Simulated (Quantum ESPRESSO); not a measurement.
CuO (Tenorite), 4 atoms in the cell. Symmetry: C2/c, No. 15, monoclinic system. The conventional cell has a = 4.684 Å, b = 3.423 Å, c = 5.129 Å, α = 90.00°, β = 99.54°, γ = 90.00°. Around Cu (site symmetry -1) lie 4 O at 1.95 to 1.96 Å. O (site symmetry 2) is surrounded by 4 Cu at 1.95 to 1.96 Å. 

- Program: Quantum ESPRESSO 7.5
- Task: single point
- Functional: r2SCANh
- Potentials or basis: SG15 PBE 1.2
- Cutoff: 952 eV
- Density cutoff: 3810 eV
- k mesh: 4 × 4 × 2
- Occupations: fermi-dirac, width 0.05 eV
- Spin: no spin polarisation
- q mesh for exact exchange: 2 × 2 × 1
- Cutoff for exact exchange: 1904.8 eV
- Mixing beta: 0.5
- Most SCF iterations: 120
- SCF threshold: 1e-07 Ry

Potentials or basis: SG15 PBE 1.2.

Command:

```sh
$ OMP_NUM_THREADS=1 mpirun -n 2 pw.x -in pw.in > pw.out
```

Hardware: 2 MPI ranks on Arm Neoverse V1 (shared host).

Question: How long does it take, and how much memory?

Answer: Wall time 7.1 min on 2 MPI ranks on Arm Neoverse V1, on a shared host, peak memory 0.5 GiB a rank. Counts: scf iterations 52, k pools 1, bands 32, k points 14, g dense 21647.
